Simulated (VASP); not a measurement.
CaNi2:

```xyz
6
Lattice="0.0000 3.5627 3.5627 3.5627 0.0000 3.5627 3.5627 3.5627 0.0000" Properties=species:S:1:pos:R:3 pbc="T T T"
Ni    2.6720    2.6720    0.8907
Ni    2.6720    0.8907    2.6720
Ni    0.8907    2.6720    2.6720
Ni    0.8907    0.8907    0.8907
Ca    5.3440    5.3440    5.3440
Ca    3.5627    3.5627    3.5627
```

The cell is a database's computed one.

| Quantity | Value |
| --- | --- |
| Program | VASP 6.6.1 |
| Task | relaxation of cell and atoms |
| Functional | BLYP |
| Potentials or basis | VASP PAW PBE potentials, release 64 (Ni, Ca_sv) |
| Cutoff | 600 eV |
| k mesh | 7 × 7 × 7 |
| Occupations | fermi-dirac, width 0.05 eV |
| Spin | collinear spin, ferromagnetic start |
| Starting moments | [1.0, 1.0, 1.0, 1.0, 0.0, 0.0] μB |

At the start: pressure 7.3 GPa; volume 15.07 Å³/atom.

Q: How do energy, volume and symmetry change on relaxing?

A: Over 3 steps the energy falls by 24.9 meV/atom and the volume is 16.25 Å³/atom (+7.8 %); space group Fd-3m (No. 227, to 0.05 Å); moment 0.00 μB per cell.

The path:
```tsv
step	energy change (eV)	largest force (eV/Å)	pressure (GPa)	volume (Å³)
1	0.0000	0.0000	7.25	90.44
2	-0.1375	0.0000	-1.73	99.67
3	-0.1496	0.0000	-0.01	97.47
```

Final structure:
```xyz
6
Lattice="0.0000 3.6527 3.6527 3.6527 0.0000 3.6527 3.6527 3.6527 0.0000" Properties=species:S:1:pos:R:3 pbc="T T T"
Ni    2.7395    2.7395    0.9132
Ni    2.7395    0.9132    2.7395
Ni    0.9132    2.7395    2.7395
Ni    0.9132    0.9132    0.9132
Ca    5.4791    5.4791    5.4791
Ca    3.6527    3.6527    3.6527
```

Caveat: the PAW data sets were made with another functional, which shifts forces and pressure a little.

The BLYP cell relaxation behind this (6 atoms in its input) took 9.7 min (wall time) on one MPI rank of AMD EPYC 9R45 (Zen 5). Command: `mpirun -np 1 vasp_std > vasp.out`. The host was shared with other jobs, which can slow a run.
